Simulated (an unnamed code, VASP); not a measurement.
**One calculation of MgF2, two programs**

The input INCAR:

```
PREC     = Accurate       # precision mode
ENCUT    = 520            # plane-wave cutoff, eV
EDIFF    = 1E-6           # SCF threshold, eV
ISMEAR   = 0              # smearing method
SIGMA    = 0.1            # smearing width, eV
LREAL    = F              # projectors in reciprocal space
LASPH    = T              # aspherical terms in the spheres
NELM     = 100            # most SCF steps
ALGO     = Normal         # electronic algorithm
ISIF     = 2              # what is computed and relaxed
LWAVE    = F              # write WAVECAR
LCHARG   = T              # write CHGCAR
GGA      = PS             # functional
LELF     = T              # ELF
LVHAR    = T            
NBANDS   = 44             # bands
```

File KPOINTS:

```
regular mesh
0
Gamma
  4 4 4
```

File POSCAR:

```
MgF2
1.0
    5.0123390000      0.0000000000      0.0000000000
    0.0000000000      5.0123390000      0.0000000000
    0.0000000000      0.0000000000      5.0123390000
Mg F
4 8
Direct
    0.0000000000      0.5000000000      0.5000000000
    0.5000000000      0.5000000000      0.0000000000
    0.5000000000      0.0000000000      0.5000000000
    0.0000000000      0.0000000000      0.0000000000
    0.3399270000      0.1600730000      0.8399270000
    0.1600730000      0.8399270000      0.3399270000
    0.8399270000      0.3399270000      0.1600730000
    0.6600730000      0.6600730000      0.6600730000
    0.3399270000      0.3399270000      0.3399270000
    0.1600730000      0.6600730000      0.8399270000
    0.8399270000      0.1600730000      0.6600730000
    0.6600730000      0.8399270000      0.1600730000
```

Input for the unnamed code:

```yaml
crystal:
  lattice:
    - [5.012339, 0.0, 0.0]
    - [0.0, 5.012339, 0.0]
    - [0.0, 0.0, 5.012339]
  atoms:
    - { symbol: Mg, position: [0.0, 0.5, 0.5] }
    - { symbol: Mg, position: [0.5, 0.5, 0.0] }
    - { symbol: Mg, position: [0.5, 0.0, 0.5] }
    - { symbol: Mg, position: [0.0, 0.0, 0.0] }
    - { symbol: F, position: [0.339927, 0.160073, 0.839927] }
    - { symbol: F, position: [0.160073, 0.839927, 0.339927] }
    - { symbol: F, position: [0.839927, 0.339927, 0.160073] }
    - { symbol: F, position: [0.660073, 0.660073, 0.660073] }
    - { symbol: F, position: [0.339927, 0.339927, 0.339927] }
    - { symbol: F, position: [0.160073, 0.660073, 0.839927] }
    - { symbol: F, position: [0.839927, 0.160073, 0.660073] }
    - { symbol: F, position: [0.660073, 0.839927, 0.160073] }
basis:
  ecutwfc: 420
kpoints:
  mp_grid: { grid: [4, 4, 4] }
hamiltonian:
  xc: pbesol
  pseudopotentials: { kind: paw, paw: { folder: soft_1 } }
scf:
  occupations: { method: gaussian, width: 0.1 }
output:
  forces: true
  stress: true
  eigenvalues: true
```

The cell comes from a database or a generator and needn't be the stable form of this composition.

Alike in both runs: task single point; functional PBEsol; k mesh 4 × 4 × 4; occupations gaussian, width 0.1 eV; no spin polarisation.

```csv
,VASP,unnamed code
version,VASP 6.6.1,unnamed code
potentials or method,"VASP PAW PBE potentials, release 64 (Mg, F)","scalar-relativistic, plane waves, PAW"
plane-wave cutoff (eV),520,420
valence electrons in the cell,64,96
```

VASP gave:

* gap on the k mesh at the Fermi level (eV): 6.52
* least direct gap on the mesh (eV): 6.52
* pressure (GPa): -4.5
* rms of the force components (eV/Å): 0.011

Problem. Estimate the unnamed code's values.

Solution. gap on the k mesh at the Fermi level (eV): 6.56; least direct gap on the mesh (eV): 6.56; pressure (GPa): -3.6; rms of the force components (eV/Å): 0.009.

Atom by atom the forces differ by 0.002 eV/Å (rms over components). With one functional, cell and mesh, what is left measures potentials, basis and numerics. The two sets of potentials don't hold the same shells in valence. The unnamed code warned: «pseudo_functional_mismatch».

Caveats: the PAW data sets were made with another functional, which shifts forces and pressure a little (VASP). Expect the measured gap to be larger: semilocal functionals such as PBEsol lack the derivative discontinuity.

How long it took:

|  | unnamed code | VASP |
| --- | --- | --- |
| wall time | 0.51 s | not given |
| run on | 8 threads | 1 core |
| processor | Intel Xeon 6975P-C (Granite Rapids) | Intel Xeon Platinum 8375C (Ice Lake) |
| launch command | `dft run input.yaml --threads 8 --pin off --max-ram 22528MiB --backend cpu --events-out ev --progress --plain --runs-dir out` | `mpirun -np 1 vasp_std > vasp.out` |

Each time is that of a single run on a host shared with other jobs, which can slow it. A run may also have computed things that aren't shown. The unnamed code was a development build.
